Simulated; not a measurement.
Formation energy of LaAs₂

Level of theory: DFT, PBE, scalar-relativistic, no spin polarisation; plane waves to 420 eV with PAW datasets, Γ-centred 6×4×4 mesh, 0.05 eV Gaussian smearing; PAW files: the program's generated set soft_2.

The chain of runs began from a structure of the Materials Project database, expanded in volume; all values here are this work's own. Such entries can be computed or ordered models and not known phases.

It takes space group P2_1/c (No. 14, monoclinic). The conventional cell has a = 4.249 Å, b = 6.973 Å, c = 10.772 Å, α = 90.00°, β = 106.94°, γ = 90.00°. As (site symmetry 1) is surrounded by 1 As at 2.50 Å. As (site symmetry 1) has 2 As at 2.50 to 2.54 Å as nearest neighbours. La (site symmetry 1) is surrounded by 9 As at 3.07 to 3.29 Å. (Neighbours are counted to 15 % beyond the shortest distance.)

The elements were computed in their standard states with the same datasets, cutoff and functional. Total energies depend on the potentials used, so only differences within one code and one set of settings carry meaning.

Energy of the relaxed cell (12 atoms, smearing extrapolated to zero): -63862.180 eV. Elements, in eV/atom: As -4856.136, La -6250.096.

What is the formation energy?

[-63862.180 − (8 × -4856.136 + 4 × -6250.096)] / 12 = -1.06 eV/atom, or -102 kJ per mole of atoms.

The value is for 0 K, without zero-point energy. A negative value shows stability against the elements alone, not against other compounds or structures.

Spin–orbit coupling, which matters for such heavy elements, is left out.

The PBE single point behind this (12 atoms in its input) took 2.1 min on 4 threads of Arm Neoverse V2, with a peak memory of 2.8 GiB. The command was `dft run input.yaml --threads 4 --pin off --max-ram 8192MiB --backend cpu --events-out ev --progress --plain --runs-dir out`. The host was shared, so the time is rough. The program was a development build.
